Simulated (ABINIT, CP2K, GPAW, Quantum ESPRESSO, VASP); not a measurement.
**HfO2: band gap by level of theory**

Space group P2_1/c (No. 14). a = 5.118 Å, b = 5.186 Å, c = 5.284 Å, α = 90.00°, β = 99.35°, γ = 90.00°
```tsv
atom	site	symmetry	x	y	z
Hf	4e	1	0.2755	0.4603	0.7080
O	4e	1	0.0742	0.1684	0.8467
O	4e	1	0.4487	0.7419	0.9801
```

```tsv
rung	level	program and potentials	cutoff (eV)	k mesh	task	band gap (eV)	miss (eV)	notes
LDA	LDA	ABINIT, JTH PAW LDA v2.0	626	2 × 2 × 2	single point	3.94	-1.95	coarse mesh; 8 valence electrons an atom on average; mesh may miss the edge
LDA	LDA	VASP, LDA PAW files Hf_pv, O, 520 eV	520	5 × 5 × 5	band structure	3.92	-1.97	7.33 valence electrons an atom on average; from the band path
GGA	PBE	CP2K, POTENTIAL_UZH Hf GTH-PBE-q12, O GTH-PBE-q6; TZVP-MOLOPT-PBE-GTH basis	-	5 × 5 × 5	band structure	4.14	-1.75	atomic basis; 8 valence electrons an atom on average; from the band path
GGA	PBE	Quantum ESPRESSO, SG15 PBE 1.2	952	5 × 5 × 5	band structure	4.13	-1.76	12.67 valence electrons an atom on average; from the band path
GGA	PBE	VASP, PBE PAW files Hf_pv, O, 520 eV	520	5 × 5 × 5	band structure	4.11	-1.78	7.33 valence electrons an atom on average; from the band path
GGA	PW91	VASP, PBE PAW files Hf_pv, O, 520 eV	520	5 × 5 × 5	band structure	4.10	-1.79	potentials made for PBE; 7.33 valence electrons an atom on average; from the band path
GGA	revPBE	GPAW, the program's PAW data sets (release 1.2.1) made for this functional	800	4 × 4 × 4	atomic charges	4.18	-1.71	8 valence electrons an atom on average; mesh may miss the edge
meta-GGA	LAK	VASP, PBE PAW files Hf_pv, O, 520 eV	520	4 × 4 × 4	band structure	4.82	-1.07	potentials made for PBE; 7.33 valence electrons an atom on average
```

All rows: no spin polarisation. Gaps are the least found on the k mesh or the band path, and a mesh can miss the band edges. The cell comes from a database and isn't always the measured one. Meshes differ between rows, which moves values too. All levels ran on this one cell, unrelaxed unless noted. Meshes are those of the run's cell of 12 atoms unless a note names another. Misses use the values as printed. Runs on faulty files, with rough fits or with known faults for this quantity aren't shown. No row holds spin-orbit coupling.

By rung: LDA 3.92; GGA 4.10 to 4.18; meta-GGA 4.82; LDA on coarse meshes 3.94; GGA in atomic bases 4.14 (eV). Measured: 5.89 eV (arxiv:2311.06939). Closest, coarse meshes and atomic bases left aside, is LAK (-1.07 eV). LDA and GGA gaps fall short mostly because these functionals lack the derivative discontinuity; the runs are for a static lattice, while measurements hold temperature and zero-point motion.

Every level underestimates the gap of monoclinic HfO2, but the shortfall narrows from LDA through GGA to LAK. The gap separates a mainly O 2p valence band from a conduction band of largely empty Hf 5d states, as expected for a d0 oxide of Hf(IV). The three PBE values, 4.11 to 4.14 eV, agree far more closely with one another than with experiment, so the choice of code and potential is not the main source of the error. Changing the GGA also does little, whereas LAK opens the gap to 4.82 eV, probably because its dependence on the kinetic-energy density gives an orbital-dependent potential that captures part of the missing discontinuity.

Even so, LAK remains 1.07 eV below the measured value. Electron-phonon coupling usually narrows the gap of such an oxide, so the purely electronic error is probably larger than the printed miss. The gaps alone do not show whether LAK's improvement comes from a lower valence edge or a higher conduction edge, which matters for band offsets.

Timing: PBE band structure in Quantum ESPRESSO, 16 min on 2 MPI ranks. The hosts were shared with other jobs. The version of Quantum ESPRESSO was 7.5.
